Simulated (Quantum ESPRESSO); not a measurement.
Runs of Quantum ESPRESSO 7.5 on CSO. Symmetry: Cm, No. 8, monoclinic system. Conventional cell: a = 5.201 Å, b = 7.256 Å, c = 4.245 Å, α = 90.00°, β = 102.67°, γ = 90.00°. Around S (site symmetry m) lie 1 C at 1.56 Å. O (site symmetry m) has 1 C at 1.18 Å as nearest neighbours. C (site symmetry m) has 1 O at 1.18 Å as nearest neighbours. The cell comes from a database or a generator and needn't be the stable form of this composition.

| task | level | potentials or basis | cell | k mesh | cutoff (eV) | form of the LDA correlation | k points per string | gap on the mesh (eV) | pressure (GPa) | largest force (eV/Å) |
| --- | --- | --- | --- | --- | --- | --- | --- | --- | --- | --- |
| Berry-phase polarisation | PBEsol | PseudoDojo 0.4 SR PBEsol stringent | relaxed | 4 × 4 × 4 | 1252 | - | [] | 4.93 | 0.0 | - |
| band structure | LDA | GBRV 1.5 LDA | as given | 7 × 7 × 7 | 612 | PZ81 | - | (a) | -2.1 | 1.15 |
| phonons | PBEsol | PseudoDojo 0.4.1 SR PBEsol standard | relaxed | 4 × 4 × 4, shifted | 1143 | - | - | - | 0.0 | - |
| dielectric tensor | LDA | GBRV 1.5 LDA | as given | 4 × 4 × 4, shifted | 612 | PZ81 | - | - | -2.1 | 1.15 |

Alike in all rows: no spin polarisation; smearing fermi-dirac 0.05 eV.

Problem. Fill in the values left out.

Solution. (a) 4.79.

Caveats: forces of over 1 eV/Å show positions far from the minimum, so gaps and moduli don't describe the material at rest (some runs).

A k mesh can miss the band edges.

Not every run made on this cell is shown here.

Time and hardware: 4 timed runs behind this took 41 s to 11 min of wall time each, on 1 to 4 threads or MPI ranks of various Arm Neoverse and Intel Xeon processors. Among them: LDA band structure (3 atoms), 41 s on 2 MPI ranks; PBEsol phonon run, 7.5 min on 4 MPI ranks. Each time covers all that its run computed. The hosts were shared, so the times are rough.
